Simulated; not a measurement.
# RuP2 (P2Ru-type): exact exchange against the cheap answer, part 3 of 3

Aim: see how the gap and pressure of RuP2 (P2Ru-type) move with the amount and range of exact exchange, and what each run costs.

unnamed code; DFT at several levels, plane waves, PAW.

### Step 5. HSE06 + D3(BJ)

input.yaml

```yaml
crystal:
  lattice:
    - [5.1128861041, 0.0, 0.0]
    - [0.0, 5.8877189725, 0.0]
    - [0.0, 0.0, 2.8749998341]
  atoms:
    - { symbol: P, position: [0.1618078398, 0.372470284, 0.0] }
    - { symbol: P, position: [0.8381921602, 0.627529716, 0.0] }
    - { symbol: P, position: [0.6618078398, 0.127529716, 0.5] }
    - { symbol: P, position: [0.3381921602, 0.872470284, 0.5] }
    - { symbol: Ru, position: [0.0, 0.0, 0.0] }
    - { symbol: Ru, position: [0.5, 0.5, 0.5] }
basis:
  ecutwfc: 420
  ecutrho_ratio: 4
kpoints:
  mp_grid: { grid: [4, 2, 4] }
hamiltonian:
  xc: hse06
  dispersion: d3bj
scf:
  occupations: { method: gaussian, width: 0.05 }
  n_extra_bands: 15
output:
  forces: true
  stress: true
  eigenvalues: true
  populations: true
  dos: { projected: true, de: 0.02 }
  write_density: true
  write_potential: true
  elf: true
  volumetric_format: npy
```

Run with:

```bash
> dft run input.yaml --threads 4 --pin off --max-ram 8192MiB --backend cpu --events-out ev --progress --plain --runs-dir out
```

The program printed:

```text
Warning: output.stress: scf.convergence.dr2_threshold = 1e-7 eV (the SCF's general default) is looser than the 6e-10 eV advised for a printed stress (1e-10 eV for each atom of the cell: 6). What an SCF threshold leaves in a stress goes as its square root, and in the free energy as the threshold itself, and one threshold admits the most on a small cell: of the crystals measured, under no hybrid functional and no lock of the moments, on runs that ended without the residual-converged pass, on stresses that held no estimate of that error, the worst erred by over 100 MPa in a component at 1e-7 eV an atom and by under 5 at 1e-10. Set scf.convergence.dr2_threshold to 6e-10 eV or tighter. The threshold is an SCF's pass mark: one that does not reach it within its budget of iterations ends unconverged, or closes short of it on a stop that the run arms, and scf.convergence.dr2_threshold's page says what that costs each kind of run
Warning: output.stress: scf.exx.energy_threshold = 1e-6 eV is looser than the 6e-8 eV advised for a stress under a hybrid functional (1e-8 eV for each atom of the cell: 6). Every SCF of the exchange loop can meet its threshold on dr2 while the loop round them stops early: no threshold on dr2 bounds what that leaves in the stress. Set scf.exx.energy_threshold to 6e-8 eV or tighter. The threshold is the loop's pass mark: a loop that does not reach it within its budget of cycles ends unconverged, and scf.exx.energy_threshold's page has the law
Warning: RAYON_NUM_THREADS=4 ignored (pool sized by the plan → 4); use --threads N
scf.n_extra_bands = 15 over 26 filled bands (N_el = 52.0): the run solves 41 bands
Engine: dft, aarch64-unknown-linux-gnu
Pseudopotentials: kind: paw
Pseudopotential: P, paw, valence charge 5, recommended cutoff 420 eV (normal), P.paw
Pseudopotential: Ru, paw, valence charge 16, recommended cutoff 420 eV (normal), Ru.paw
Functional definition: HSE06
  parameter a = 0.25
  parameter omega = 0.11/bohr
  exchange = pbe_x - a*pbe_x_sr(omega) + a*exact_x_sr(omega)
  correlation = pbe_c
Crystal: 6 atoms, lattice volume = 86.547 Å³
Basis set: ecut = 420 eV, 1671 PW (Γ), exchange–correlation on 72×80×40 points (8 copies of the dense FFT grid, shifted against one another)
Bands: 41, of which v1, the nominal top of the filled ones, is band 26 counted from 1 (25 counted from 0)
Symmetry: 8 space group operations
Space group: Pnnm (ITA 58), of the structure as read, at distance tolerance 4.4e-5 Å
k-points: 18 of 32
Non-local potential: P, projectors of the file, l = 0: 2, l = 1: 2, l = 2: 2
Non-local potential: Ru, projectors of the file, l = 0: 3, l = 1: 2, l = 2: 2, l = 3: 1
PAW form: soft (Blöchl's): semilocal exchange-correlation on the pseudo side does not see the compensation charge
PAW frozen core: P, regenerated for the run's functional, and the local potential with it (the file was generated under x = pbe(κ = 0.804, μ = 0.2195149727645171), c = pbe(β = 0.06672455060314922))
PAW frozen core: Ru, regenerated for the run's functional, and the local potential with it (the file was generated under x = pbe(κ = 0.804, μ = 0.2195149727645171), c = pbe(β = 0.06672455060314922))
PAW one-centre angular grid: P, 110 points (default); XC on 64 Gauss nodes
PAW one-centre angular grid: Ru, 590 points (default); XC on 64 Gauss nodes
Initial density: superposition of atomic densities (neutral atoms: chi_scale 0, normalization atom), corrected by the library's trained network
Initial wavefunctions: pseudopotential atomic-orbital guess
Functional: x = pbe(κ = 0.804, μ = 0.2195149727645171), c = pbe(β = 0.06672455060314922), warm-up for x = pbe(κ = 0.804, μ = 0.2195149727645171) + 0.25 (exact − pbe) at short range (hse, ω = 0.20786987370883472 Å⁻¹), c = pbe(β = 0.06672455060314922); HSE06 as pw.x's `hse` composes it (authors' and Libxc's form: `xc: wpbeh`)
SCF iter   1: F=—  HF=-14787.513521 eV  |F-HF|=—  |Δ(HF+E_count)|=         —  Δρ=5.59e-3  dr2=1.27e-2  ethr=1.77e-3  ⟨swp⟩=9.9  Hψ=3431  notcnv=0
preconditioner: auto → none  [insulator: Δε(μ)=0.474 eV  Ē_g=10.815 eV  σ=0.050 eV  W_gap=1.00  n_scr=22 (ndim 8)  ℏωp=23.9 eV  f_vac=0.000  D(μ)=0.00/eV (n_scr^D=0)]
SCF iter   2: F=—  HF=-14787.511493 eV  |F-HF|=—  |Δ(HF+E_count)|=   2.03e-3  Δρ=2.25e-3  dr2=1.69e-3  ethr=2.44e-5  ⟨swp⟩=4.6  Hψ=1521  notcnv=0  defer=7
iter 3 solved again at ethr=5.88e-8 eV; its pass at ethr=3.24e-6 eV (dr2=3.06e-5 eV) is discarded
SCF iter   3: F=—  HF=-14787.511547 eV  |F-HF|=—  |Δ(HF+E_count)|=   5.38e-5  Δρ=3.38e-4  dr2=2.92e-5  ethr=5.88e-8  ⟨swp⟩=3.0  Hψ=2791  notcnv=0
SCF iter   4: F=-14787.511564 eV  HF=-14787.511564 eV  |F-HF|=8.16e-8  |Δ(HF+E_count)|=   1.70e-5  Δρ=6.96e-5  dr2=2.03e-6  ethr=5.61e-8  ⟨swp⟩=3.0  Hψ=1277  notcnv=0
SCF 1 stopped early in 4 iterations: F = -14787.511564 eV  dr2 = 2.03e-6
Initial density: handed on by an earlier stage of this run
Initial wavefunctions: those handed on with the density
Functional: x = pbe(κ = 0.804, μ = 0.2195149727645171) + 0.25 (exact − pbe) at short range (hse, ω = 0.20786987370883472 Å⁻¹), c = pbe(β = 0.06672455060314922); HSE06 as pw.x's `hse` composes it (authors' and Libxc's form: `xc: wpbeh`)
Exchange kernel: α = 0.2500, screened, ω = 0.2079 Å⁻¹, Wigner–Seitz truncation, v(0) = 993.1773 eV·Å³, q-mesh 4×2×4, nearest image of the exchange supercell L = 11.50 Å, pair-density grid 30×32×18, without the augmentation charges, whose exchange is taken in its separable form by FFT convolution over the k-point mesh (sized by the pseudopotential files, 36×40×20 at the most), smooth part of the exact exchange by density-matrix convolution
Frozen-core exchange: fock
SCF iter   1: F=—  HF=-14793.696032 eV  |F-HF|=—  |Δ(HF+E_count)|=         —  Δρ=9.36e-3  dr2=5.74e-2  ethr=3.91e-8  ⟨swp⟩=10.1  Hψ=4236  notcnv=0
preconditioner: auto → none  [insulator: Δε(μ)=0.991 eV  Ē_g=12.370 eV  σ=0.050 eV  W_gap=1.00  n_scr=22 (ndim 8)  ℏωp=23.9 eV  f_vac=0.000  D(μ)=0.00/eV (n_scr^D=0)]
SCF iter   2: F=—  HF=-14793.681609 eV  |F-HF|=—  |Δ(HF+E_count)|=   1.44e-2  Δρ=6.05e-3  dr2=3.74e-2  ethr=3.91e-8  ⟨swp⟩=5.0  Hψ=2963  notcnv=0
SCF iter   3: F=—  HF=-14793.677881 eV  |F-HF|=—  |Δ(HF+E_count)|=   3.73e-3  Δρ=3.66e-3  dr2=2.10e-2  ethr=3.91e-8  ⟨swp⟩=5.0  Hψ=2900  notcnv=0
SCF iter   4: F=—  HF=-14793.674693 eV  |F-HF|=—  |Δ(HF+E_count)|=   3.19e-3  Δρ=1.21e-3  dr2=6.22e-3  ethr=3.91e-8  ⟨swp⟩=5.0  Hψ=2309  notcnv=0
SCF iter   5: F=—  HF=-14793.703707 eV  |F-HF|=—  |Δ(HF+E_count)|=   2.90e-2  Δρ=2.11e-3  dr2=1.43e-3  ethr=3.91e-8  ⟨swp⟩=5.0  Hψ=2692  notcnv=0
SCF iter   6: F=—  HF=-14793.703289 eV  |F-HF|=—  |Δ(HF+E_count)|=   4.17e-4  Δρ=3.79e-4  dr2=3.07e-4  ethr=3.91e-8  ⟨swp⟩=4.0  Hψ=1835  notcnv=0
SCF iter   7: F=—  HF=-14793.704681 eV  |F-HF|=—  |Δ(HF+E_count)|=   1.39e-3  Δρ=5.35e-4  dr2=1.07e-4  ethr=3.91e-8  ⟨swp⟩=4.1  Hψ=1957  notcnv=0
SCF iter   8: F=—  HF=-14793.704655 eV  |F-HF|=—  |Δ(HF+E_count)|=   2.60e-5  Δρ=4.54e-5  dr2=1.59e-5  ethr=3.91e-8  ⟨swp⟩=3.1  Hψ=1488  notcnv=0
SCF iter   9: F=-14793.704729 eV  HF=-14793.704732 eV  |F-HF|=2.67e-6  |Δ(HF+E_count)|=   7.71e-5  Δρ=1.21e-4  dr2=5.06e-6  ethr=9.48e-10  ⟨swp⟩=4.7  Hψ=2389  notcnv=0  defer=1
SCF 2 stopped early in 9 iterations: F = -14793.704729 eV  dr2 = 5.06e-6
  Residual-converged pass: ⟨swp⟩=3.0  Hψ=1324  notcnv=0  max |occ|·‖R‖ = 6.6e-6 eV (tolerance 6.7e-6 eV)  dr2=5.06e-6  dr2_onsite=2.45e-7  max |Δocc| = 4.4e-59
hybrid outer 1: dexx = +3.827e-2 eV, tail = 7.75e-5 eV
Exchange kernel: α = 0.2500, screened, ω = 0.2079 Å⁻¹, Wigner–Seitz truncation, v(0) = 993.1773 eV·Å³, q-mesh 4×2×4, nearest image of the exchange supercell L = 11.50 Å, pair-density grid 30×32×18, without the augmentation charges, whose exchange is taken in its separable form by FFT convolution over the k-point mesh (sized by the pseudopotential files, 36×40×20 at the most), smooth part of the exact exchange by density-matrix convolution
Frozen-core exchange: fock
SCF iter   1: F=—  HF=-14793.704790 eV  |F-HF|=—  |Δ(HF+E_count)|=         —  Δρ=9.25e-5  dr2=3.84e-6  ethr=7.46e-7  ⟨swp⟩=4.3  Hψ=1712  notcnv=0
preconditioner: auto → none  [insulator: Δε(μ)=1.082 eV  Ē_g=12.371 eV  σ=0.050 eV  W_gap=1.00  n_scr=22 (ndim 8)  ℏωp=23.9 eV  f_vac=0.000  D(μ)=0.00/eV (n_scr^D=0)]
SCF iter   2: F=—  HF=-14793.704789 eV  |F-HF|=—  |Δ(HF+E_count)|=   6.46e-7  Δρ=2.77e-5  dr2=3.23e-7  ethr=6.94e-9  ⟨swp⟩=3.0  Hψ=1346  notcnv=0
SCF iter   3: F=—  HF=-14793.704790 eV  |F-HF|=—  |Δ(HF+E_count)|=   9.16e-7  Δρ=8.72e-6  dr2=4.73e-8  ethr=2.10e-10  ⟨swp⟩=4.1  Hψ=1760  notcnv=0  defer=4
SCF iter   4: F=—  HF=-14793.704790 eV  |F-HF|=—  |Δ(HF+E_count)|=   9.69e-9  Δρ=1.29e-6  dr2=3.09e-9  ethr=8.44e-11  ⟨swp⟩=2.5  Hψ=1287  notcnv=0  defer=3
SCF iter   5: F=-14793.704790 eV  HF=-14793.704790 eV  |F-HF|=2.40e-10  |Δ(HF+E_count)|=   1.61e-8  Δρ=1.65e-6  dr2=7.09e-10  ethr=1.47e-12 (applied; sched 1.00e-12)  ⟨swp⟩=4.1  Hψ=1784  notcnv=0
SCF 3 converged in 5 iterations: F = -14793.704790 eV  dr2 = 7.09e-10
  Residual-converged pass: ⟨swp⟩=2.0  Hψ=1138  notcnv=0  max |occ|·‖R‖ = 7.2e-7 eV (tolerance 7.7e-7 eV)  dr2=7.09e-10  dr2_onsite=5.07e-11  max |Δocc| = 4.6e-60
hybrid outer 2: dexx = +1.319e-6 eV, tail = 5.04e-8 eV, Δε = 2.17e-3 eV (about 5.76e-5 eV left of the loop's levels), ΔF = 7.78e-4 eV/Å (tail 2.89e-4)
hybrid SCF converged: 2 outer / 14 inner (+4 warm-up), last move |dexx| = 1.32e-6 eV, tail = 5.04e-8 eV
Stability not checked: this state was not tested for a lower state beside it, because the functional holds exact exchange (a hybrid, or Hartree-Fock), whose exchange loop this test does not read (fock_operator; see scf.lower_state_search)
Free energy (F): -14793.704791 eV
Frozen-core exchange: fock
Harris-Foulkes:  -14793.704791 eV  (|F-HF|=2.40e-10)
Internal energy: -14793.704791 eV  (E = F + TS)
E sigma→0 (E₀):  -14793.704791 eV
Fermi energy:    13.950753 eV
--- Per-component energies (eV) ---
  E_band       = -335.172694
  E_kinetic    = 1319.269878
  E_local      = -4200.904073  (includes V_loc(G=0)·N_el)
  E_nonlocal   = 812.704144
  E_hartree    = 1513.196115
  E_xc         = -510.034727
  E_vxc        = -583.102194  (∫ρ·V_xc dr)
  E_exx        = -143.545906  (= α·E_x^exact, valence–valence)
  E_paw        = -9182.262670  (= ΣΔE_a)
  E_vpaw       = -422.440585  (= ΣTr[D̂ρ^β])
  E_aug_tail   = -0.000355  (compensation charges beyond the density's cutoff)
  E_ewald      = -4397.224817
  E_disp       = -3.619019  (pairwise vdW)
  E_core_change = -1.283360  (= ΣΔE_core)
  E_smearing   = -0.000000  (= −TS)
  E_closure    = -0.000000  (closes the sum)
  Σ components = -14793.704791   (vs F -14793.704791, Δ=1.82e-12)
--- Forces (eV/Å), atoms counted from 1 ---
  atom   1  P      0.15347399     0.19530829     0.00000000
  atom   2  P     -0.15347399    -0.19530829     0.00000000
  atom   3  P      0.15347399    -0.19530829     0.00000000
  atom   4  P     -0.15347399     0.19530829     0.00000000
  atom   5  Ru     0.00000000     0.00000000     0.00000000
  atom   6  Ru     0.00000000     0.00000000     0.00000000
  max |Σ_I F_I| component: 2.78e-17 eV/Å
--- Stress (GPa, compression-positive) ---
      -10.672981       0.000000       0.000000
        0.000000      -8.625197       0.000000
        0.000000       0.000000      -9.317712
  P = ⅓ Tr σ = -9.5386 GPa (-95.386 kbar)
--- Band table (eV; the first three rows and the last of 18) ---
  k-point 0: bands = ["-63.0176", "-63.0174", "-31.7902", "-31.7864", "-31.5864", "-31.5847", "-31.5072", "-31.5031", "-2.0874", "0.0035", "2.7058", "3.3756", "6.0969", "7.3482", "8.0619", "8.8715", "9.3855", "10.2831", "10.3814", "10.9815", "11.1884", "11.2339", "11.8253", "12.4401", "12.4962", "12.6829", "15.6563", "17.3856", "17.7708", "18.2997", "19.1729", "20.2295", "21.3172", "21.5107", "21.8212", "22.2873", "23.8564", "24.7146", "25.0440", "25.0614", "25.5624"]
  k-point 1: bands = ["-63.0024", "-63.0022", "-31.7696", "-31.7677", "-31.7674", "-31.7670", "-31.4914", "-31.4885", "-0.9935", "0.8926", "3.2649", "3.6798", "7.1284", "7.9429", "8.5888", "8.9110", "8.9272", "9.3062", "9.6377", "10.3601", "10.7120", "11.5835", "11.6897", "12.0352", "12.3017", "12.4695", "14.4913", "14.9342", "17.4000", "17.4253", "18.1601", "19.8448", "20.3178", "21.0213", "21.1968", "22.4761", "23.5416", "24.3768", "24.6795", "25.1574", "25.7571"]
  k-point 2: bands = ["-62.9872", "-62.9872", "-31.9477", "-31.9477", "-31.7466", "-31.7466", "-31.4739", "-31.4739", "1.4571", "1.4571", "3.9215", "3.9215", "6.4657", "6.4657", "7.9211", "7.9211", "9.2264", "9.2264", "10.4920", "10.4920", "10.6105", "10.6105", "12.2112", "12.2112", "12.2729", "12.2729", "15.4141", "15.4141", "17.5046", "17.5046", "17.9535", "17.9535", "18.7464", "18.7464", "20.1534", "20.1534", "23.8699", "23.8699", "24.3542", "24.3542", "26.0079"]
  k-point 17: bands = ["-62.9875", "-62.9875", "-31.9470", "-31.9470", "-31.7455", "-31.7455", "-31.4753", "-31.4753", "1.3424", "1.3424", "4.5944", "4.5944", "6.4681", "6.4681", "7.4964", "7.4964", "8.9045", "8.9045", "9.5657", "9.5657", "11.0340", "11.0340", "11.4879", "11.4879", "13.0417", "13.0417", "15.8917", "15.8917", "17.0746", "17.0746", "19.3373", "19.3373", "19.7292", "19.7292", "21.2263", "21.2263", "21.8198", "21.8198", "23.1029", "23.1029", "24.5295"]
--- Löwdin populations: 6 sites ---
  site symbol       q [e]
     0      P      4.8878
     1      P      4.8878
     2      P      4.8878
     3      P      4.8878
     4     Ru     15.9632
     5     Ru     15.9632
  spilling = 0.010050 (of n_electrons = 52.000000)
```

Run time: 21 s. Hardware: 4 threads of Arm Neoverse V1, shared host; peak memory 1.2 GiB.

Result: volume 14.424 Å³/atom, pressure -9.54 GPa, mesh gap 1.08 eV.

The density of states, summed over windows 1 eV wide (valence-band top at zero):

| from | to | total | Ru 4d | P 3p |
| --- | --- | --- | --- | --- |
| -7 | -6 | 3.35 | 0.97 | 2.12 |
| -6 | -5 | 2.56 | 1.03 | 1.34 |
| -5 | -4 | 3.45 | 1.58 | 1.60 |
| -4 | -3 | 4.59 | 2.16 | 2.06 |
| -3 | -2 | 5.71 | 3.82 | 1.50 |
| -2 | -1 | 5.27 | 3.03 | 1.91 |
| -1 | 0 | 2.96 | 1.36 | 1.39 |
| 0 | 1 | 0.00 | 0.00 | 0.00 |
| 1 | 2 | 0.51 | 0.25 | 0.22 |
| 2 | 3 | 2.62 | 1.20 | 1.17 |
| 3 | 4 | 2.82 | 1.01 | 1.19 |
| 4 | 5 | 3.50 | 0.96 | 1.78 |

The projection uses the shells of the potentials' files: it has no valence p orbitals on Ru, so such weight is missing from the shares.

Density in a lattice plane of the grid's cell (edges 5.11 and 5.89 Å, at 0.000 of the third edge), which holds P and Ru.

Values in e/Å³, 12 rows by 10 columns:
```
 6.35  3.06  0.49  0.30  0.19  0.10  0.09  0.16  0.46  2.98
 0.79  0.49  0.28  0.25  0.17  0.09  0.08  0.17  0.41  0.66
 0.51  0.21  0.13  0.13  0.13  0.11  0.14  0.36  0.71  0.87
 0.58  0.19  0.09  0.10  0.13  0.16  0.29  0.60  0.22  0.43
 0.71  0.34  0.21  0.20  0.21  0.25  0.40  0.74  0.30  0.47
 0.79  0.72  0.58  0.49  0.35  0.30  0.35  0.49  0.58  0.72
 0.71  0.47  0.30  0.74  0.40  0.25  0.21  0.20  0.21  0.34
 0.58  0.43  0.22  0.60  0.29  0.16  0.13  0.10  0.09  0.19
 0.51  0.87  0.71  0.36  0.14  0.11  0.13  0.13  0.13  0.21
 0.79  0.66  0.41  0.17  0.08  0.09  0.17  0.25  0.28  0.49
 6.35  2.98  0.46  0.16  0.09  0.10  0.19  0.30  0.49  3.06
10.05  6.10  0.67  0.24  0.14  0.10  0.14  0.24  0.67  6.10
```
Columns run along the first of these edges and rows up along the second, over one cell in 10 and 12 even steps from the bottom left corner. Atoms in the plane (fractional): P at (0.16, 0.37), P at (0.84, 0.63), Ru at (0.00, 0.00).

ELF in the same plane.

Values, 12 rows by 10 columns:
```
0.60 0.56 0.24 0.51 0.30 0.07 0.08 0.22 0.26 0.51
0.23 0.26 0.31 0.41 0.22 0.06 0.05 0.32 0.58 0.32
0.71 0.28 0.14 0.14 0.11 0.09 0.20 0.58 0.83 0.91
0.74 0.27 0.05 0.07 0.12 0.19 0.49 0.64 0.01 0.20
0.84 0.55 0.29 0.31 0.25 0.28 0.57 0.79 0.07 0.29
0.92 0.81 0.61 0.73 0.45 0.32 0.45 0.73 0.61 0.81
0.84 0.29 0.07 0.79 0.57 0.28 0.25 0.31 0.29 0.55
0.74 0.20 0.01 0.64 0.49 0.19 0.12 0.07 0.05 0.27
0.71 0.91 0.83 0.58 0.20 0.09 0.11 0.14 0.14 0.28
0.23 0.32 0.58 0.32 0.05 0.06 0.22 0.41 0.31 0.26
0.60 0.51 0.26 0.22 0.08 0.07 0.30 0.51 0.24 0.56
0.13 0.64 0.25 0.36 0.20 0.08 0.20 0.36 0.25 0.64
```
Columns run along the first of these edges and rows up along the second, over one cell in 10 and 12 even steps from the bottom left corner. Atoms in the plane (fractional): P at (0.16, 0.37), P at (0.84, 0.63), Ru at (0.00, 0.00).

Both are smooth fields of the valence electrons: close to the nuclei they are not physical.

Maxima of ELF outside the ion cores: 0.93 in the shell around P, 0.7 Å from P; 0.92 on the P–P line, 1.1 Å from P; 0.84 on the P–Ru line, 0.8 Å from P.

### Step 6. All levels side by side

This closing draws on all 3 parts.

| level | exact exchange | gap on the mesh (eV) | change of gap (eV) | pressure (GPa) | wall time | CPU time |
| --- | --- | --- | --- | --- | --- | --- |
| PBE | 0.00 | 0.49 | 0 | 3.5 | 1.2 s | 4.4 s |
| PBE0 form (fraction 1/ε∞) | 0.05 | 0.73 | +0.24 | 2.1 | 62 s | 3.9 min |
| r²SCAN0 | 0.25 | 1.86 | +1.37 | -3.9 | 33 s | 2 min |
| HSE06 + D3(BJ) | 0.25 | 1.08 | +0.59 | -9.5 | 21 s | 73 s |

Changes count from PBE. Times are on 4 threads of Arm Neoverse V1, shared host; the hybrid runs also made densities of states.

Against 0.49 eV at PBE, the runs with exact exchange give 0.73 (PBE0 form (fraction 1/ε∞)) to 1.86 eV (r²SCAN0). The pressure spans -9.5 to 3.5 GPa, negative where a level wants a smaller cell on this coarse mesh, whose own error is in all of them. Levels with a dispersion term owe part of their pull to it. The median run with exact exchange took 27 times the CPU time of the cheap one. The cutoffs differ: 500 eV for r²SCAN0, 420 eV otherwise. Gaps are over this coarse mesh alone, and total energies of different levels can't be compared. The program warned that the SCF threshold is loose for the stress of this hybrid run.
